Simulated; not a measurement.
**GdP: equation of state with PBE**

The system is GdP.

```
Gd P
1.0
     0.00000    2.86994    2.86994
     2.86994    0.00000    2.86994
     2.86994    2.86994    0.00000
Gd P
1 1
Direct
  0.00000 0.00000 0.00000
  0.50000 0.50000 0.50000
```

The cell comes from a database or a generator and needn't be the stable form of this composition.

```json
{
 "Program": "unnamed code",
 "Task": "equation of state",
 "Functional": "PBE",
 "Potentials or basis": "built-in PAW",
 "Cutoff": "420 eV",
 "Density cutoff": "1680 eV",
 "k mesh": "8 × 8 × 8",
 "Occupations": "fermi-dirac, width 0.05 eV",
 "Spin": "collinear spin, ferromagnetic start",
 "Starting moments": "[7.0, 0.0] μB"
}
```

```
Equilibrium volume                      : 23.56 Å³/atom
Bulk modulus                            : 79 GPa
Pressure derivative of the bulk modulus : 3.8
```

Energy against volume, from the lowest point:
| volume (Å³/atom) | energy (meV/atom) |
| --- | --- |
| 22.220 | 20.63 |
| 22.693 | 8.32 |
| 23.166 | 1.61 |
| 23.638 | 0.00 |
| 24.111 | 3.02 |
| 24.584 | 10.24 |
| 25.057 | 21.27 |

All runs of the series together: 25 s on 2 threads of Arm Neoverse V1, with other jobs on the host.

Caveat: without U or exact exchange the f levels are misplaced, which can close gaps and shift moments and volumes. The state reached can hang on the start; a lower one may exist.
